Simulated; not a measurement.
## Mn3Al: a faulty run and its cure

Intended: Mn3Al, PBE, plane waves and PAW. The input:

```yaml
crystal:
  lattice:
    - [0.0, 2.858028, 2.858028]
    - [2.858028, 0.0, 2.858028]
    - [2.858028, 2.858028, 0.0]
  atoms:
    - { symbol: Mn, position: [0.75, 0.75, 0.75], spin: 1.12 }
    - { symbol: Mn, position: [0.25, 0.25, 0.25], spin: 1.12 }
    - { symbol: Mn, position: [0.0, 0.0, 0.0], spin: 0.95 }
    - { symbol: Al, position: [0.5, 0.5, 0.5] }
basis:
  ecutwfc: 420
kpoints:
  mp_grid: { grid: [12, 12, 12] }
hamiltonian:
  xc: pbe
scf:
  occupations: { method: fermi_dirac, width: 0.8 }
output:
  forces: true
  stress: true
  eigenvalues: true
  populations: true
magnetization:
  spin_polarized: true
```

Command:

```bash
dft run input.yaml --threads 1 --pin off --max-ram 2560MiB --backend cpu --events-out ev --progress --plain --runs-dir out
```

The program printed (HF is the Harris–Foulkes energy, dr2 the density residual in eV):

```text
Initial density: superposition of atomic densities
Starting moments: Σ|m| = 3.19 μB on 3 of 4 sites
SCF iter   1: HF=-12240.692689 eV  Δρ=1.36e-1 (↑1.36e-1 ↓3.35e-2) dr2=6.18e0  dr2_m=2.34e0  M=0.627 μB ∫|m|=0.663 μB
spin=Collinear: Kerker preconditioning applied to the charge; magnetization (m = ρ↑ − ρ↓) channel mixes plain (no charge-response kernel on spin).
SCF iter   2: HF=-12237.762923 eV  Δρ=6.24e-2 (↑6.24e-2 ↓4.12e-2) dr2=5.06e-1  dr2_m=1.06e0  M=0.687 μB ∫|m|=0.716 μB
SCF iter   3: HF=-12238.779105 eV  Δρ=3.73e-2 (↑2.16e-2 ↓3.73e-2) dr2=2.42e-1  dr2_m=3.40e-1  M=0.518 μB ∫|m|=0.541 μB
SCF iter   4: HF=-12239.823735 eV  Δρ=1.34e-2 (↑4.61e-3 ↓1.34e-2) dr2=1.73e-1  dr2_m=1.18e-2  M=0.119 μB ∫|m|=0.131 μB
   ...
SCF 1 converged in 15 iterations: F = -12239.780072 eV  dr2 = 1.45e-10
Starting moments: Σ|m| = 15 μB on 3 of 4 sites
spin=Collinear: Kerker preconditioning applied to the charge; magnetization (m = ρ↑ − ρ↓) channel mixes plain (no charge-response kernel on spin).
SCF iter  23: F=-12239.780072 eV  HF=-12239.780072 eV  Δρ=6.55e-6 (↑6.55e-6 ↓4.16e-6) dr2=2.36e-8  dr2_m=5.51e-9  M=-0.000 μB ∫|m|=0.001 μB
SCF iter  24: F=-12239.780072 eV  HF=-12239.780072 eV  Δρ=2.16e-6 (↑2.16e-6 ↓1.19e-6) dr2=4.74e-9  dr2_m=2.88e-10  M=-0.000 μB ∫|m|=0.000 μB
SCF iter  25: F=-12239.780072 eV  HF=-12239.780072 eV  Δρ=4.25e-7 (↑4.13e-7 ↓4.25e-7) dr2=2.21e-10  dr2_m=9.15e-12  M=-0.000 μB ∫|m|=0.000 μB
SCF 2 converged in 25 iterations: F = -12239.780072 eV  dr2 = 2.21e-10
WARN: the starting moments were not kept: the SCF closed with an absolute magnetisation of 1.1e-5 μB, where they sum to 3.19 μB in size (3 sites). That is at most 0.1 of that sum. Measured as dr2_m measures the in/out step, that magnetisation stands 5.7e-11 eV from none, at or under the dr2_threshold of 1.0e-7 eV: it is no larger than a step whose dr2_m would equal this threshold. The system may hold no moment …
SCF converged after 15 iterations
Magnetization: -0.0000 μB (24.0000 up, 24.0000 down)
Absolute magnetization: 0.0000 μB (∫|ρ↑−ρ↓|, with the PAW one-centre terms)
Per-site moments (μB) at R_I (Å): [(-3.2031e-6, 1.0209), (-3.2031e-6, 1.0209), (4.4602e-6, 1.0209), (3.0073e-8, 1.0209)]
Free energy (F): -12239.780072 eV
E sigma→0 (E₀):  -12234.672271 eV
Entropy (-TS):   -10.215602 eV (-2553.901 meV/atom)
Fermi energy:    16.887412 eV
--- Forces (eV/Å), atoms counted from 1 ---
  atom   1  Mn     0.00000000     0.00000000    -0.00000000
  atom   2  Mn     0.00000000    -0.00000000    -0.00000000
  atom   3  Mn    -0.00000000     0.00000000     0.00000000
  atom   4  Al    -0.00000000    -0.00000000     0.00000000
--- Stress (GPa, compression-positive) ---
       16.166316       0.000000      -0.000000
        0.000000      16.166316      -0.000000
        0.000000       0.000000      16.166316
  P = ⅓ Tr σ = 16.1663 GPa (161.663 kbar)
```

Task: The run converged, but its numbers aren't those of the intended crystal and state. Why?

Result: The fault is a smearing that washes the moments out. A wide smearing acts like a high electronic temperature and shrinks the moments. The cure is a narrower smearing.

Mended input, as a difference (which also takes the starting moments of the reference run):

```diff
 crystal:
   atoms:
-    - { symbol: Mn, position: [0.75, 0.75, 0.75], spin: 1.12 }
-    - { symbol: Mn, position: [0.25, 0.25, 0.25], spin: 1.12 }
-    - { symbol: Mn, position: [0.0, 0.0, 0.0], spin: 0.95 }
+    - { symbol: Mn, position: [0.75, 0.75, 0.75], spin: 1.22 }
+    - { symbol: Mn, position: [0.25, 0.25, 0.25], spin: 1.22 }
+    - { symbol: Mn, position: [0.0, 0.0, 0.0], spin: 1.05 }
 scf:
-  occupations: { method: fermi_dirac, width: 0.8 }
+  occupations: { method: gaussian, width: 0.1 }
```

Result of the mended run: a pressure of -0.51 GPa, no gap, site moments (μB) Mn +1.02 (×2), Mn +0.87. The faulty run's energy lay 106 meV per atom lower. That is no sign of a better state: at so wide a smearing even the energy extrapolated to zero width is off. The faulty run also carried warnings: seeded moment not kept.

The mended run took 9.5 s on 1 thread of AMD EPYC 9R45 96-Core Processor (Zen 5), on a shared host, peak memory 0.54 GiB.